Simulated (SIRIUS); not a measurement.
A run of SIRIUS 7.10.0:

Contents of sirius.json:

```json
{
  "control": {
    "processing_unit": "cpu",
    "verbosity": 2,
    "num_bands_to_print": 17,
    "print_forces": true,
    "print_stress": true
  },
  "parameters": {
    "electronic_structure_method": "pseudopotential",
    "xc_functionals": ["XC_GGA_X_PBE_SOL", "XC_GGA_C_PBE_SOL"],
    "gk_cutoff": 9.2,
    "pw_cutoff": 18.4,
    "ngridk": [9, 9, 9],
    "shiftk": [0, 0, 0],
    "smearing": "fermi_dirac",
    "smearing_width": 0.0018374661,
    "num_bands": 17,
    "num_mag_dims": 0,
    "num_dft_iter": 100,
    "energy_tol": 1e-08,
    "density_tol": 1e-06
  },
  "iterative_solver": {
    "type": "davidson",
    "min_tolerance": 1e-09,
    "tolerance_scale": [0.1, 0.25]
  },
  "mixer": {
    "type": "anderson",
    "beta": 0.7,
    "max_history": 8
  },
  "settings": {
    "tol_ne": 1e-10,
    "pseudo_grid_cutoff": 6.5
  },
  "unit_cell": {
    "lattice_vectors": [
      [1.0, 0.0, 0.0],
      [0.0, 1.0, 0.0],
      [0.0, 0.0, 1.0]
    ],
    "lattice_vectors_scale": 5.5106758377,
    "atom_coordinate_units": "lattice",
    "atom_types": ["Ru", "Si"],
    "atom_files": {
      "Ru": "Ru.json",
      "Si": "Si.json"
    },
    "atoms": {
      "Ru": [
        [-0.006762, -0.012727, -0.007511]
      ],
      "Si": [
        [0.496187, 0.512719, 0.509741]
      ]
    }
  }
}
```

Potentials or basis: PseudoDojo 0.4.1 PBEsol standard (scalar relativistic).

Launch:

```console
$ upf_to_json Ru.upf
$ upf_to_json Si.upf
$ OMP_NUM_THREADS=1 sirius.scf --input=sirius.json --output=out.json --task=0
```

Hardware: 1 thread of Arm Neoverse V2, on a shared host.

**Question.** How long does it take, and how much memory?

**Answer.** Run time: 4.5 min on 1 thread of Arm Neoverse V2, on a shared host, peak memory 1.6 GiB. Counts: scf iterations 12, k points 365, plane waves 2205, bands 17.
